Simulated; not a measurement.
An 8-atom cell of ZnO (P1) from a materials database: a relaxation of cell and atoms in a plane-wave code (PBEsol). It starts from a supercell of the PBEsol minimum, slightly strained and with each coordinate displaced at random by about 0.15 Å.

```yaml
crystal:
  lattice:
    - [6.4176475477, -0.0540377482, 0.000266664]
    - [-1.6278109183, 2.8176815211, 0.0088088544]
    - [0.0002151829, 0.0165400353, 5.1871679418]
  atoms:
    - { symbol: Zn, position: [0.3517585715, 0.407021316, 0.5376506825] }
    - { symbol: Zn, position: [0.1827929484, 0.590682654, 0.0087251614] }
    - { symbol: O, position: [0.3451362759, 0.3458177589, 0.8437066946] }
    - { symbol: O, position: [0.1653232586, 0.6515600408, 0.3446575146] }
    - { symbol: Zn, position: [0.8155808243, 0.3436952761, 0.4668488351] }
    - { symbol: Zn, position: [0.6648020704, 0.7150590557, 0.0205900113] }
    - { symbol: O, position: [0.8677808622, 0.37095807, 0.9051001942] }
    - { symbol: O, position: [0.7004925922, 0.7755252416, 0.4088458145] }
kpoints:
  mp_grid: { grid: [6, 6, 4] }
hamiltonian:
  xc: pbesol
scf:
  occupations: { method: fermi_dirac, width: 0.05 }
relax:
  f_tol: 0.01
  cell: {}
  max_steps: 120
output:
  write_density: true
  write_potential: true
  elf: true
  volumetric_format: npy
```

The trajectory has 8 recorded frames, each with positions in Å and forces in eV/Å. The last, and any step after a large change of cell, is solved on a basis re-selected at its cell; pressure is positive in compression.

Step 1: energy 0.0 meV/atom from step 1, largest force component 8.637 eV/Å, pressure +16.06 GPa
```xyz
8
Lattice="6.4176 -0.0540 0.0003 -1.6278 2.8177 0.0088 0.0002 0.0165 5.1872" Properties=species:S:1:pos:R:3:forces:R:3 pbc="T T T"
Zn    1.5950    1.1367    2.7926   -1.0653    0.2095   -8.6367
Zn    0.2116    1.6546    0.0505   -0.5875    0.8262   -1.0979
O     1.6522    0.9697    4.3796    2.0655   -1.3664    7.8465
O     0.0004    1.8327    1.7936    0.5262    1.1096    3.2558
Zn    4.6747    0.9321    2.4249    0.3663    6.4632    2.0789
Zn    3.1025    1.9792    0.1133    1.0732   -0.1738   -0.7410
O     4.9655    1.0133    4.6984   -2.4646   -0.3888   -0.9212
O     3.2332    2.1541    2.1278    0.0861   -6.6796   -1.7843
```

Step 2: energy -207.5 meV/atom from step 1, largest force component 4.744 eV/Å, pressure +7.48 GPa
```xyz
8
Lattice="6.3622 -0.0808 -0.0261 -1.6253 2.8466 0.0126 -0.0212 0.0111 5.2434" Properties=species:S:1:pos:R:3:forces:R:3 pbc="T T T"
Zn    1.5485    1.1032    2.7924   -0.4069   -0.1881   -4.7436
Zn    0.1502    1.6820    0.0727   -0.4271    0.7778   -0.8540
O     1.6210    0.9640    4.4760    1.1307   -0.8419    4.2915
O     0.0098    1.9390    1.8666    0.1604    0.7729    2.0338
Zn    4.6731    0.9185    2.4556    0.4749    3.5095    1.6204
Zn    3.1170    1.9825    0.0603    0.7054   -0.3523   -0.4216
O     4.8192    0.9825    4.6770   -1.3488   -0.0362   -0.6620
O     3.2042    2.0936    2.0867   -0.2886   -3.6415   -1.2645
```

Task: Estimate where the relaxation ends.

Result:
Step 3: energy -361.9 meV/atom from step 1, largest force component 1.420 eV/Å, pressure +3.39 GPa
```xyz
8
Lattice="6.3073 -0.0630 0.0246 -1.6037 2.8186 0.0289 0.0203 0.0650 5.2346" Properties=species:S:1:pos:R:3:forces:R:3 pbc="T T T"
Zn    1.5437    1.0147    2.7596    0.1789    0.4791   -1.3086
Zn    0.0567    1.7804    0.1162    0.0179    0.7737   -0.3503
O     1.6506    1.0199    4.5922   -0.0397   -0.3926    1.4200
O     0.0420    2.0875    2.0141   -0.1837   -0.8202    0.0661
Zn    4.7309    0.9233    2.6056    0.2190    0.8627    0.3709
Zn    3.1951    1.9497    0.0043   -0.4988   -0.0012    0.4916
O     4.7332    1.0562    4.6149    0.5539   -0.2613   -0.2348
O     3.2032    1.9790    2.0254   -0.2476   -0.6403   -0.4548
```

Step 4: energy -400.6 meV/atom from step 1, largest force component 0.014 eV/Å, pressure +0.05 GPa
```xyz
8
Lattice="6.4289 -0.0055 0.0029 -1.6095 2.8031 0.0029 0.0024 0.0067 5.2245" Properties=species:S:1:pos:R:3:forces:R:3 pbc="T T T"
Zn    1.6425    1.0006    2.6304    0.0007    0.0116    0.0080
Zn    0.0325    1.9402    0.0195    0.0096    0.0066   -0.0081
O     1.6424    1.0070    4.6065   -0.0017   -0.0079   -0.0130
O     0.0365    1.9442    1.9934   -0.0013   -0.0060    0.0069
Zn    4.8568    0.9986    2.6300   -0.0030    0.0088    0.0088
Zn    3.2476    1.9388    0.0179    0.0038   -0.0112    0.0136
O     4.8578    1.0039    4.6062   -0.0107    0.0048   -0.0080
O     3.2501    1.9417    1.9946    0.0028   -0.0068   -0.0082
```

Step 5: energy -400.7 meV/atom from step 1, largest force component 0.002 eV/Å, pressure +0.01 GPa
```xyz
8
Lattice="6.4558 -0.0058 0.0000 -1.6165 2.7993 0.0008 0.0000 0.0015 5.2113" Properties=species:S:1:pos:R:3:forces:R:3 pbc="T T T"
Zn    1.6479    1.0013    2.6191   -0.0005    0.0010   -0.0011
Zn    0.0337    1.9356    0.0136    0.0004   -0.0007    0.0003
O     1.6469    1.0024    4.5942    0.0003    0.0002    0.0009
O     0.0347    1.9364    1.9888    0.0000   -0.0004    0.0005
Zn    4.8757    0.9984    2.6190   -0.0002    0.0018    0.0004
Zn    3.2617    1.9325    0.0136   -0.0004    0.0004   -0.0001
O     4.8749    0.9994    4.5942   -0.0002   -0.0011   -0.0006
O     3.2625    1.9336    1.9888    0.0006   -0.0014   -0.0001
```

Step 6: energy -401.3 meV/atom from step 1, largest force component 0.001 eV/Å, pressure +0.14 GPa
```xyz
8
Lattice="6.4558 -0.0058 0.0000 -1.6165 2.7993 0.0008 0.0000 0.0015 5.2113" Properties=species:S:1:pos:R:3:forces:R:3 pbc="T T T"
Zn    1.6479    1.0013    2.6191   -0.0011    0.0006   -0.0012
Zn    0.0337    1.9356    0.0136    0.0009   -0.0005    0.0002
O     1.6469    1.0024    4.5942   -0.0001    0.0000    0.0010
O     0.0347    1.9364    1.9888    0.0005    0.0001    0.0005
Zn    4.8757    0.9984    2.6190   -0.0008    0.0014    0.0004
Zn    3.2617    1.9325    0.0136    0.0001    0.0006   -0.0002
O     4.8749    0.9994    4.5942   -0.0007   -0.0012   -0.0005
O     3.2625    1.9336    1.9888    0.0012   -0.0009   -0.0001
```

Step 7: energy -401.2 meV/atom from step 1, largest force component 0.000 eV/Å, pressure -0.02 GPa
```xyz
8
Lattice="6.4595 -0.0013 0.0000 -1.6154 2.7980 0.0001 0.0000 0.0002 5.2142" Properties=species:S:1:pos:R:3:forces:R:3 pbc="T T T"
Zn    1.6498    1.0023    2.6204    0.0000    0.0002   -0.0003
Zn    0.0348    1.9352    0.0133    0.0000    0.0000   -0.0002
O     1.6495    1.0023    4.5963    0.0001   -0.0001    0.0003
O     0.0351    1.9354    1.9892    0.0000   -0.0001    0.0002
Zn    4.8796    1.0016    2.6204   -0.0001    0.0003   -0.0001
Zn    3.2646    1.9345    0.0133   -0.0001    0.0000   -0.0001
O     4.8793    1.0017    4.5963    0.0001   -0.0001    0.0001
O     3.2649    1.9348    1.9892    0.0000   -0.0003    0.0001
```

Step 8: energy -401.2 meV/atom from step 1, largest force component 0.000 eV/Å, pressure -0.01 GPa
```xyz
8
Lattice="6.4595 -0.0013 0.0000 -1.6154 2.7980 0.0001 0.0000 0.0002 5.2142" Properties=species:S:1:pos:R:3:forces:R:3 pbc="T T T"
Zn    1.6498    1.0023    2.6204    0.0000    0.0002   -0.0003
Zn    0.0348    1.9352    0.0133    0.0000   -0.0001   -0.0002
O     1.6495    1.0023    4.5963    0.0000   -0.0001    0.0002
O     0.0351    1.9354    1.9892    0.0001   -0.0001    0.0002
Zn    4.8796    1.0016    2.6204    0.0000    0.0004   -0.0001
Zn    3.2646    1.9345    0.0133   -0.0001    0.0000   -0.0001
O     4.8793    1.0017    4.5963    0.0000   -0.0001    0.0001
O     3.2649    1.9348    1.9892    0.0000   -0.0003    0.0001
```

The walk took 6 steps and changed the volume by +0.9 %. The last SCF, on a fresh basis, lies 401 meV an atom below the first. At the end: it is hexagonal, P6_3mc (No. 186); a = 3.230 Å, c = 5.214 Å in the conventional setting, 11.78 Å³ an atom. Zn has 4 O at 1.97–1.98 Å; O has 4 Zn at 1.97–1.98 Å.

Command: `dft run input.yaml --threads 2 --pin off --max-ram 2211MiB --backend cpu --events-out ev --progress --plain --runs-dir out`. Wall time 89 s on 2 threads of Intel(R) Xeon(R) 6975P-C (Granite Rapids), on a shared host, load about 0.9 per core; peak host memory 0.58 GiB.

No spin polarisation and no zero-point or thermal motion.
